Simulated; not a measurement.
# RbAu (Pm-3m): settings compared

Aim: see how the results for RbAu move with the level of theory and the settings. Levels: PBE, LDA. Tasks: single point, relaxation of cell and atoms.

Everything below comes from runs of the program. Logs are shortened: lines on timing, memory, paths and dates and some standing lists are left out, and cuts for length are marked.

### Step 1. Starting point

The structure is cubic, space group Pm-3m (No. 221). The conventional cell has a = 4.098 Å, b = 4.098 Å, c = 4.098 Å, α = 90.00°, β = 90.00°, γ = 90.00°. Au (site symmetry m-3m) has 8 Rb at 3.55 Å as nearest neighbours. Rb (site symmetry m-3m) is surrounded by 8 Au at 3.55 Å.

### Step 2. Single point, PBE

Input file input.yaml:

```yaml
crystal:
  lattice:
    - [4.098, 0.0, 0.0]
    - [0.0, 4.098, 0.0]
    - [0.0, 0.0, 4.098]
  atoms:
    - { symbol: Au, position: [0.0, 0.0, 0.0] }
    - { symbol: Rb, position: [0.5, 0.5, 0.5] }
kpoints:
  mp_grid: { grid: [7, 7, 7] }
scf:
  occupations: { method: gaussian, width: 0.05 }
hamiltonian:
  xc: pbe
  pseudopotentials: { kind: all_electron, lapw: { basis_error: 0.001 } }
output:
  forces: true
  stress: true
  eigenvalues: true
```

Potentials or basis: all-electron LAPW, scalar-relativistic.

Launch:

```sh
dft run input.yaml --threads 1 --pin off --max-ram 3072MiB --backend cpu --events-out ev --progress --plain --runs-dir out
```

Standard output:

```text
Warning: RAYON_NUM_THREADS=1 ignored (pool sized by the plan → 1); use --threads N
LAPW: plane waves up to 5.864 Å⁻¹, error target 1.0e-3 eV per atom; small_component_spin mean_spin; Rb in spheres of 1.657 Å, 25 of its electrons in bands, Dirac shells []; Au in spheres of 1.892 Å, 33 of its electrons in bands, Dirac shells [] (how accurate: hamiltonian.pseudopotentials.lapw.basis_error, Limitations)
Engine: dft, aarch64-unknown-linux-gnu
Pseudopotentials: kind: all_electron
Pseudopotential: Au, LAPW, valence charge 33, lapw/all_electron/scalar/gaussian/Au, Koelling and Harmon's equation, gaussian nucleus
Pseudopotential: Rb, LAPW, valence charge 25, lapw/all_electron/scalar/gaussian/Rb, Koelling and Harmon's equation, gaussian nucleus
Functional definition: PBE
  parameter kappa = 0.804
  parameter beta = 0.06672455060314922
  exchange = pbe_x(kappa = kappa, mu = beta*pi^2/3)
  correlation = pbe_c(beta = beta)
Crystal: 2 atoms, lattice volume = 68.820 Å³
Basis set: ecut = 131.014130046752 eV, 251 PW (Γ), exchange–correlation at level 2
Bands: 35, of which v1, the nominal top of the filled ones, is band 29 counted from 1 (28 counted from 0)
Symmetry: 48 space group operations
Space group: Pm-3m (ITA 221), of the structure as read, at distance tolerance 4.1e-5 Å
k-points: 20 of 343
Non-local potential: Au, projectors of the file, none
Non-local potential: Rb, projectors of the file, none
Initial density: superposition of atomic densities (chi_scale 0.1, normalization cell, long waves kept (reshape's long-wave potential 0.00 eV rms))
Initial wavefunctions: plane waves of lowest kinetic energy (no species holds an atomic orbital)
Functional: x = pbe(κ = 0.804, μ = 0.2195149727645171), c = pbe(β = 0.06672455060314922)
iter 1 solved again at ethr=1.51e-4 eV; its pass at ethr=1.00e-1 eV (dr2=8.77e-2 eV) is discarded
SCF iter   1: F=—  HF=-598348.096794 eV  |F-HF|=—  |Δ(HF+E_count)|=         —  Δρ=6.41e-3  dr2=8.76e-2  ethr=1.51e-4  ⟨swp⟩=2.9  Hψ=4206  notcnv=0
preconditioner: auto → Resta (q_TF=auto, 2.652 Å⁻¹)  ε∞=4.2  [insulator: Δε(μ)=1.085 eV  Ē_g=10.577 eV  σ=0.050 eV  W_gap=1.00  n_scr=18 (ndim 8)  ℏωp=19.0 eV  f_vac=0.213  D(μ)=0.00/eV (n_scr^D=0)  ε∞_Penn≈4.2]
SCF iter   2: F=—  HF=-598348.066535 eV  |F-HF|=—  |Δ(HF+E_count)|=   3.03e-2  Δρ=6.36e-3  dr2=8.70e-2  ethr=1.51e-4  ⟨swp⟩=2.0  Hψ=2276  notcnv=0
SCF iter   3: F=—  HF=-598348.031702 eV  |F-HF|=—  |Δ(HF+E_count)|=   3.48e-2  Δρ=4.20e-3  dr2=4.04e-2  ethr=1.50e-4  ⟨swp⟩=2.0  Hψ=2148  notcnv=0
SCF iter   4: F=—  HF=-598348.029569 eV  |F-HF|=—  |Δ(HF+E_count)|=   2.13e-3  Δρ=2.25e-3  dr2=1.23e-2  ethr=6.96e-5  ⟨swp⟩=2.0  Hψ=2100  notcnv=0
SCF iter   5: F=—  HF=-598348.030359 eV  |F-HF|=—  |Δ(HF+E_count)|=   7.90e-4  Δρ=7.10e-4  dr2=1.25e-3  ethr=2.12e-5  ⟨swp⟩=2.2  Hψ=2238  notcnv=0
iter 6 solved again at ethr=5.60e-8 eV; its pass at ethr=2.15e-6 eV (dr2=3.25e-5 eV) is discarded
SCF iter   6: F=—  HF=-598348.029961 eV  |F-HF|=—  |Δ(HF+E_count)|=   3.98e-4  Δρ=1.51e-4  dr2=3.25e-5  ethr=5.60e-8  ⟨swp⟩=2.0  Hψ=3587  notcnv=0
SCF iter   7: F=—  HF=-598348.030012 eV  |F-HF|=—  |Δ(HF+E_count)|=   5.11e-5  Δρ=5.77e-5  dr2=2.78e-6  ethr=5.60e-8  ⟨swp⟩=2.4  Hψ=2167  notcnv=0
SCF iter   8: F=—  HF=-598348.030016 eV  |F-HF|=—  |Δ(HF+E_count)|=   3.59e-6  Δρ=9.45e-6  dr2=8.61e-8  ethr=4.79e-9  ⟨swp⟩=3.0  Hψ=2269  notcnv=0
SCF iter   9: F=-598348.030016 eV  HF=-598348.030016 eV  |F-HF|=1.82e-8  |Δ(HF+E_count)|=   1.76e-7  Δρ=3.47e-6  dr2=1.30e-8  ethr=1.48e-10  ⟨swp⟩=3.0  Hψ=2279  notcnv=0
SCF 1 converged in 9 iterations: F = -598348.030016 eV  dr2 = 1.30e-8
SCF converged after 9 iterations
Free energy (F): -598348.030016 eV
Harris-Foulkes:  -598348.030016 eV  (|F-HF|=1.82e-8)
Internal energy: -598348.030016 eV  (E = F + TS)
E sigma→0 (E₀):  -598348.030016 eV
Fermi energy:    9.257217 eV
--- Per-component energies (eV) ---
  E_band       = -3545.977615
  E_kinetic    = 672926.586828
  E_xc         = -12659.334329
  E_electrostatic = -1258615.282515  (all electrons and nuclei)
  E_smearing   = -0.000000  (= −TS)
  E_closure    = 0.000000  (closes the sum)
  E_atoms      = -598343.363048  (free atoms, spherical and without spin; not in F)
  Σ components = -598348.030016   (vs F -598348.030016, Δ=0.00e0)
  Basis errors (estimates in eV, not in F): energy 3.2e-4 per atom: plane waves 2.9e-4 (1.5e-4 summed), levels above the bands 0.0e0, relativity 6.1e-8, radial functions 2.6e-5, core shells 2.0e-7; eigenvalues (radial functions only) 3.7e-5; not estimated: angular momenta, meshes, grids; target (lapw.basis_error) 1.0e-3; muffin-tin radii Rb 1.657 Å, Au 1.892 Å
--- Forces (eV/Å), atoms counted from 1 ---
  atom   1  Au    -0.00000000    -0.00000000     0.00000000
  atom   2  Rb     0.00000000     0.00000000     0.00000000
  max |Σ_I F_I| component: 1.56e-31 eV/Å
--- Stress (GPa, compression-positive) ---
        0.992183       0.000000       0.000000
        0.000000       0.992183       0.000000
        0.000000       0.000000       0.992183
  P = ⅓ Tr σ = 0.9922 GPa (9.922 kbar)
--- Band table (eV; the first three rows and the last of 20) ---
  k-point 0: bands = ["-210.6079", "-210.6079", "-210.6079", "-94.7998", "-89.7731", "-89.7731", "-89.7723", "-89.7723", "-89.7723", "-67.8627", "-67.8625", "-67.8625", "-67.8625", "-67.8624", "-67.8624", "-67.8624", "-46.2544", "-46.2544", "-46.2544", "-17.8196", "-1.7973", "-1.7973", "-1.7973", "5.3039", "6.1821", "6.1821", "6.6832", "6.6832", "6.6832", "13.9176", "13.9176", "15.5692", "15.5692", "15.5692", "18.0643"]
  k-point 1: bands = ["-210.6079", "-210.6079", "-210.6079", "-94.7998", "-89.7731", "-89.7731", "-89.7723", "-89.7723", "-89.7723", "-67.8627", "-67.8625", "-67.8625", "-67.8625", "-67.8624", "-67.8624", "-67.8624", "-46.2546", "-46.2544", "-46.2544", "-17.8155", "-1.8845", "-1.7922", "-1.7922", "5.5503", "6.2007", "6.2658", "6.6706", "6.6706", "6.6899", "13.1809", "13.9114", "15.1919", "15.1919", "15.4253", "18.0264"]
  k-point 2: bands = ["-210.6079", "-210.6079", "-210.6079", "-94.7998", "-89.7731", "-89.7731", "-89.7723", "-89.7723", "-89.7723", "-67.8627", "-67.8625", "-67.8625", "-67.8625", "-67.8624", "-67.8624", "-67.8624", "-46.2549", "-46.2544", "-46.2544", "-17.8060", "-2.0702", "-1.7808", "-1.7808", "6.1098", "6.2431", "6.5829", "6.6434", "6.6434", "6.7051", "11.4092", "13.8961", "14.5697", "14.5697", "16.3579", "17.9416"]
  k-point 19: bands = ["-210.6079", "-210.6079", "-210.6079", "-94.7997", "-89.7731", "-89.7731", "-89.7723", "-89.7723", "-89.7723", "-67.8627", "-67.8625", "-67.8625", "-67.8625", "-67.8624", "-67.8624", "-67.8624", "-46.2551", "-46.2551", "-46.2551", "-17.7598", "-2.0684", "-2.0677", "-2.0677", "6.4733", "6.5146", "6.5146", "6.8954", "6.8954", "8.7066", "11.0516", "11.0516", "11.6732", "16.7757", "17.0098", "17.0098"]
```

It took 7 s on 1 thread of Arm Neoverse V1, shared host; peak memory 0.27 GiB.

What came out:

| Item | Value |
| --- | --- |
| Free energy | -598348.0300 eV |
| Pressure | 1.0 GPa |
| Band gap on the k mesh | 1.10 eV, indirect (least direct gap 2.35 eV) |

Caveat: spin-orbit coupling is left out, which moves the levels of the heavy elements; an odd mesh through Γ misses points on the zone boundary, where band edges often lie.

### Step 3. Relaxation of cell and atoms, LDA

Edit input.yaml of step 2 so:

```diff
@@ -11,5 +11,5 @@
 scf:
-  occupations: { method: gaussian, width: 0.05 }
+  occupations: { method: methfessel_paxton, width: 0.2 }
 hamiltonian:
-  xc: pbe
+  xc: lda
   pseudopotentials: { kind: all_electron, lapw: { basis_error: 0.001 } }
@@ -18,2 +18,5 @@
   stress: true
-  eigenvalues: true
+relax:
+  f_tol: 0.02
+  max_steps: 60
+  cell: {}
```

Potentials or basis: all-electron LAPW, scalar-relativistic.

Launch:

```sh
dft run input.yaml --threads 1 --pin off --max-ram 3072MiB --backend cpu --events-out ev --progress --plain --runs-dir out
```

Wall time 25 s (1 thread of Arm Neoverse V1, shared host); peak memory 0.28 GiB.

The run converged. Its results:

- Free energy: -597967.0689 eV
- Relaxed volume: 29.68 Å³/atom
- Relaxed cell: a = 3.901 Å, b = 3.901 Å, c = 3.901 Å, α = 90.00°, β = 90.00°, γ = 90.00°
- Space group after relaxing (to 0.05 Å): Pm-3m (No. 221)
- Energy gained by relaxing: 39.7 meV/atom
- Ionic steps: 6
- Pressure after relaxing: 0.0 GPa
- Band gap on the k mesh: 0.98 eV

Step by step:
```csv
step,energy change (eV),largest force (eV/Å),volume (Å³)
1,0.0000,0.0000,68.82
2,-0.0487,0.0000,64.88
3,-0.0737,0.0000,57.23
4,-0.0791,0.0000,59.75
5,-0.0793,0.0000,59.36
6,-0.0793,0.0000,59.36
```

Final structure:
```
Au Rb
1.0
     3.90089    0.00000    0.00000
     0.00000    3.90089    0.00000
     0.00000    0.00000    3.90089
Au Rb
1 1
Direct
  0.00000 0.00000 0.00000
  0.50000 0.50000 0.50000
```

Caveat: spin-orbit coupling is left out, which moves the levels of the heavy elements; an odd mesh through Γ misses points on the zone boundary, where band edges often lie; the volume moved by -14 % from the deposited cell, more than functionals usually miss. Expect the measured gap to be larger: semilocal functionals such as LDA lack the derivative discontinuity.
